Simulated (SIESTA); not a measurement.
P2Ru in SIESTA: the effect of functional

P2Ru:

```xyz
6
Lattice="5.1169 0.0000 0.0000 0.0000 5.8915 0.0000 0.0000 0.0000 2.8709" Properties=species:S:1:pos:R:3 pbc="T T T"
Ru    2.5585    2.9457    1.4354
Ru    0.0000    0.0000    0.0000
P     1.7310    5.1415    1.4354
P     3.3859    0.7500    1.4354
P     4.2895    3.6957    0.0000
P     0.8274    2.1958    0.0000
```

Alike in all runs:

| Item | Value |
| --- | --- |
| Program | SIESTA 5.4.2 |
| Task | band structure |
| Basis | DZP (energy shift 0.003 Ry; two zetas on semicore shells) |
| Grid cutoff | 800 Ry |
| Energy shift | 0.003 Ry |
| k mesh | 5 × 5 × 9 |
| Occupations | fermi-dirac, width 0.05 eV |
| Spin | no spin polarisation |

| functional | potentials or basis | gap on the mesh (eV) | pressure (GPa) | largest force (eV/Å) |
| --- | --- | --- | --- | --- |
| PBEsol | PseudoDojo 0.4 standard (PBEsol files) | 0.64 | 1.1 | 0.17 |
| LDA | PseudoDojo 0.4 standard (LDA files) | ? | ? | ? |
| AM05 | PseudoDojo 0.4 standard (PBEsol files) | 0.64 | -0.3 | 0.18 |
| BLYP | PseudoDojo 0.4 standard (PBE files) | 0.68 | 17.8 | 0.21 |
| vdW-DF-cx | PseudoDojo 0.4 standard (PBE files) | 0.65 | 4.3 | 0.19 |

Question: What does the run with functional LDA give?

Answer: gap on the mesh 0.64 eV; pressure -2.1 GPa; largest force 0.16 eV/Å.

Caveats: the mesh misses the band edges, which the band path finds closer together; the basis of atomic orbitals isn't converged, which shifts pressures, moduli and gaps; the potentials were made for another functional, which shifts forces and pressure (some runs).

Wall times with 6 atoms in the input: BLYP band structure, 7.2 min; AM05 band structure, 7.6 min; LDA band structure, 7.9 min; PBEsol band structure, 8 min; vdW-DF-cx band structure, 12 min. They ran on one thread of Intel Xeon at 2.5 GHz (Skylake/Cascade Lake). Launch command of the longest: `siesta P2Ru.fdf > P2Ru.out 2>&1`. Each time covers all that its run computed. The hosts were shared with other jobs, which can slow a run.
